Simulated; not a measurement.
## Varying the input for Pd3S

All trials start from this input:

```yaml
crystal:
  lattice:
    - [3.6843544517, -2.6752412418, 0.0]
    - [3.6843544517, 2.6752412418, 0.0]
    - [0.0, 0.0, 6.41634161]
  atoms:
    - { symbol: Pd, position: [0.95935956, 0.65115434, 0.75] }
    - { symbol: Pd, position: [0.34884566, 0.04064044, 0.75] }
    - { symbol: Pd, position: [0.5, 0.5, 0.0] }
    - { symbol: Pd, position: [0.5, 0.5, 0.5] }
    - { symbol: Pd, position: [0.65115434, 0.95935956, 0.25] }
    - { symbol: Pd, position: [0.04064044, 0.34884566, 0.25] }
    - { symbol: S, position: [0.19169227, 0.80830773, 0.25] }
    - { symbol: S, position: [0.80830773, 0.19169227, 0.75] }
basis:
  ecutwfc: 420
kpoints:
  mp_grid: { grid: [4, 4, 2] }
hamiltonian:
  xc: pbe
scf:
  occupations: { method: gaussian, width: 0.1 }
output:
  forces: true
  stress: true
  eigenvalues: true
```

Command:

```bash
dft run input.yaml --threads 2 --pin off --max-ram 2662MiB --backend cpu --events-out ev --progress --plain --runs-dir out
```

The run converges in 8 SCF iterations on 14 irreducible k-points: pressure 2.68 GPa, largest force 0.074 eV/Å, no gap.

Settings here are deliberately varied, not converged. Each trial's input is given as a difference from the reference's; energies are extrapolated to zero smearing where there is one, and pressure is positive in compression. Charged cells sit in a uniform background, and their pressures hang on that convention.

Trial 1:

```diff
+total_charge: 2
 basis:
-  ecutwfc: 420
+  ecutwfc: "20 Ry"
```

What happens?

The run converges in 9 SCF iterations on 14 irreducible k-points: pressure -2.29 GPa (with the neutralising background of the charged cell), largest force 0.386 eV/Å, no gap. It warns that the cutoff lies under the recommended one, 420 eV for these potentials.

Trial 2:

```diff
 kpoints:
-  mp_grid: { grid: [4, 4, 2] }
+  mp_grid: { grid: [3, 3, 1] }
 scf:
+  lower_state_search: standard
+  max_iter: 80
+  convergence: { dr2_threshold: "1e-10 eV" }
```

What happens?

The run converges in 10 SCF iterations on 4 irreducible k-points: energy 40.8 meV per atom above the reference, pressure 2.96 GPa, largest force 0.411 eV/Å, no gap.

Trial 3:

```diff
 kpoints:
-  mp_grid: { grid: [4, 4, 2] }
+  mp_grid: { grid: [1, 1, 1], shift: [0, 0, 0.5] }
 scf:
-  occupations: { method: gaussian, width: 0.1 }
+  occupations: { method: methfessel_paxton, width: 0.0069 }
+  n_extra_bands: 30
```

What does the program give?

The run converges in 16 SCF iterations on 1 irreducible k-point: energy 593 meV per atom above the reference, pressure 11.41 GPa, largest force 3.608 eV/Å, no gap.

Trial 4:

```diff
 hamiltonian:
-  xc: pbe
+  xc: lda
+  dispersion: d3bj
 scf:
+  convergence: { dr2_threshold: "1e-12 eV" }
```

What happens?

The run converges in 12 SCF iterations on 14 irreducible k-points: pressure -15.18 GPa, largest force 0.069 eV/Å, no gap. It warns that the dispersion damping is borrowed from another functional.

Trial 5:

```diff
 basis:
-  ecutwfc: 420
+  ecutwfc: 60
 kpoints:
-  mp_grid: { grid: [4, 4, 2] }
+  mp_grid: { grid: [5, 2, 1] }
 hamiltonian:
-  xc: pbe
+  xc: blyp
 scf:
-  occupations: { method: gaussian, width: 0.1 }
+  occupations: { method: fermi_dirac, width: "100 K" }
+  max_iter: 91
```

How does this run end?

The run converges in 15 SCF iterations on 6 irreducible k-points: pressure -4884 GPa (unreliable at so low a cutoff), largest force 18.476 eV/Å (unreliable too), no gap. It warns that the cutoff lies under the recommended one, 420 eV for these potentials; that the mesh lowers the symmetry. Forces of BLYP on these PAW sets can be off by 10 %.

Trial 6 (atoms moved):

```diff
 crystal:
   atoms:
-    - { symbol: Pd, position: [0.95935956, 0.65115434, 0.75] }
-    - { symbol: Pd, position: [0.34884566, 0.04064044, 0.75] }
-    - { symbol: Pd, position: [0.5, 0.5, 0.0] }
-    - { symbol: Pd, position: [0.5, 0.5, 0.5] }
-    - { symbol: Pd, position: [0.65115434, 0.95935956, 0.25] }
-    - { symbol: Pd, position: [0.04064044, 0.34884566, 0.25] }
-    - { symbol: S, position: [0.19169227, 0.80830773, 0.25] }
-    - { symbol: S, position: [0.80830773, 0.19169227, 0.75] }
+    - { symbol: Pd, position: [0.9972046472, 0.6956910859, 0.7441849005] }
+    - { symbol: Pd, position: [0.2696634056, 0.0815982186, 0.7523408767] }
+    - { symbol: Pd, position: [0.5885686602, 0.4536566522, 0.0104304696] }
+    - { symbol: Pd, position: [0.4845851455, 0.5621057707, 0.4973482653] }
+    - { symbol: Pd, position: [0.6121620219, 0.9634648661, 0.2447859426] }
+    - { symbol: Pd, position: [-0.0074937647, 0.3669482642, 0.2584018273] }
+    - { symbol: S, position: [0.2582160189, 0.8205236312, 0.1762565979] }
+    - { symbol: S, position: [0.7711440411, 0.2348812491, 0.7645873537] }
+total_charge: -2
 basis:
-  ecutwfc: 420
+  ecutwfc: 300
 kpoints:
-  mp_grid: { grid: [4, 4, 2] }
+  mp_grid: { grid: [2, 2, 1] }
 hamiltonian:
+  hubbard: { sites: [{ species: Pd, l: d, u_eff: 7.2 }] }
 scf:
-  occupations: { method: gaussian, width: 0.1 }
+  occupations: { method: fermi_dirac, width: "300 K" }
```

How does this run end?

The run converges in 12 SCF iterations on 4 irreducible k-points: pressure 32.87 GPa (with the neutralising background of the charged cell), largest force 8.342 eV/Å, no gap. It warns that the cutoff lies under the recommended one, 420 eV for these potentials; that the count of filled bands differs between k-points. Under a U the state reached may not be the lowest.

Trial 7:

```diff
 basis:
-  ecutwfc: 420
+  ecutwfc: "26 Ry"
 kpoints:
-  mp_grid: { grid: [4, 4, 2] }
+  mp_grid: { grid: [1, 1, 1] }
 hamiltonian:
-  xc: pbe
+  xc: lda
 scf:
-  occupations: { method: gaussian, width: 0.1 }
+  occupations: { method: cold, width: 0.018 }
```

What happens?

The run converges in 8 SCF iterations on 1 irreducible k-point: pressure -4.22 GPa, largest force 3.179 eV/Å, gap on the sampled k-points 0.73 eV (the reference is a metal, so it comes from the sampling or the changed settings). It warns that the cutoff lies under the recommended one, 420 eV for these potentials.

Trial 8:

```diff
 crystal:
+  symmetry: { detect: false }
 kpoints:
-  mp_grid: { grid: [4, 4, 2] }
+  mp_grid: { grid: [1, 1, 1], shift: [0.35, 0.41, 0.49] }
+  band_path: { path: [[0, 0, 0], [0.5, 0, 0], [0.5, 0.5, 0.5]], npoints: 8 }
```

What does the program give?

The run converges in 8 SCF iterations on 1 irreducible k-point: energy 164 meV per atom below the reference, pressure 1.04 GPa, largest force 1.180 eV/Å, no gap.

Wall times with 8 atoms in the input: LDA single point, 0.91 s; BLYP single point, 1.3 s; PBE+U single point, 3.3 s; PBE single point (5 runs), 1.6 to 11 s each; LDA+D3(BJ) single point, 9.8 s. They ran on 2 threads (processor not recorded). The times give a sense of scale, and aren't a controlled comparison. The program was a development build.
